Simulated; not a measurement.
GaP at 16 GPa: from Born charge to LO–TO splitting and polaron coupling

All numbers below come from DFT LDA, scalar-relativistic, plane waves, PAW. Cutoff 420 eV, 10×10×10 k-points (Γ-centred), fixed occupations. No spin polarisation. Phonons by linear response, acoustic sum rule imposed.

The cell, relaxed at 16 GPa:
Space group F-43m (No. 216). a = 5.158 Å, b = 5.158 Å, c = 5.158 Å, α = 90.00°, β = 90.00°, γ = 90.00°
```tsv
atom	site	symmetry	x	y	z
Ga	4a	-43m	0.0000	0.0000	0.0000
P	4c	-43m	0.2500	0.2500	0.2500
```

At this pressure the crystal is close to a known change of phase. The run warned that the force constants aren't converged on this k mesh, so the frequencies and all that is formed from them are rough.

Linear response gives ν_TO = 427.9 cm⁻¹, Born charges ±1.832 e (positive on Ga) and ε∞ = 10.053. The primitive cell holds 34.308 Å³, and the masses are 69.723 and 30.974 amu.

Q: Find ν_LO and the static dielectric constant.

A: The long-wave field adds a restoring force: ω_LO² − ω_TO² = Z*²e²/(ε_vac ε∞ μV). In these units ν_LO² − ν_TO² = 4.92064×10⁷ Z*²/(μ V ε∞) cm⁻², with μ = m₁m₂/(m₁ + m₂) = 21.446 amu: 22318 cm⁻². So ν_LO = √(427.9² + 22318) = 453.3 cm⁻¹, and the run gives 453.3. Lyddane–Sachs–Teller then gives ε0 = ε∞ (ν_LO/ν_TO)² = 11.28, against 11.28 in the run (it forms both from the same three quantities, so the match checks the arithmetic only). Between ν_TO and ν_LO the dielectric function is negative and an undamped crystal reflects fully: a reststrahlen band from 22.1 to 23.4 μm.

Q: What do the Clausius–Mossotti polarisability and the Szigeti charge come to?

A: With the Lorentz local field, α = (3V/4π)(ε∞ − 1)/(ε∞ + 2) = 6.15 Å³ for the pair, and e_S = 3Z*/(ε∞ + 2) = 0.46 e. The Born charge includes the electrons' response to the dipole's own local field, and e_S takes that enhancement out. The Lorentz field assumes point-like polarisable ions, a poor picture once ε∞ is this large, since the electron clouds then overlap or are shared, so both numbers are formal here.

Q: How strongly does a slow electron couple to the LO mode?

A: For one isotropic parabolic band, Fröhlich's constant is α_F = (1/ε∞ − 1/ε0) √(m* Ry/ħω_LO), with Ry = 13.606 eV, ħω_LO = 56.2 meV and m* in free-electron masses: α_F = 0.0108 × 15.56 × √m* = 0.17 √m*. The band mass isn't part of this run; for m* = 0.1, 0.3 and 1 it gives 0.05, 0.09, 0.17. In weak coupling the polaron lies α_F ħω_LO below the band edge (5 meV at m* = 0.3) with a mass m*(1 + α_F/6); past α_F of about 5 or 6 that expansion fails. A semilocal functional's ε∞ tends to be too large, which taken alone lowers α_F.

Cost: 1 run of about 1.4 core-minutes, on Intel Xeon Platinum 8259CL (Skylake/Cascade Lake) (shared hosts).

The polar response is modest: the lattice raises the dielectric constant only from 10.053 to 11.28, so most of the screening is electronic. This fits a covalent sp³ network with a small electronegativity difference. The Born charge of 1.832 e is no measure of static ionicity, because it includes the charge that flows along the bonds as the sublattices move apart. The same polarisable bond electrons screen the long-range field, which limits both the LO–TO splitting and the Fröhlich coupling.

An error in the short-range force constants alone would shift both squared frequencies equally and leave their difference intact, whereas the lattice part of the static constant scales inversely with the squared TO frequency. Weak polar coupling is therefore probably a safer conclusion than the exact mode positions. It doesn't imply weak electron–phonon scattering overall, since deformation-potential and intervalley processes lie outside the Fröhlich constant. The polaron shifts are best read as orders of magnitude, as GaP normally has anisotropic conduction valleys and a degenerate valence-band top.
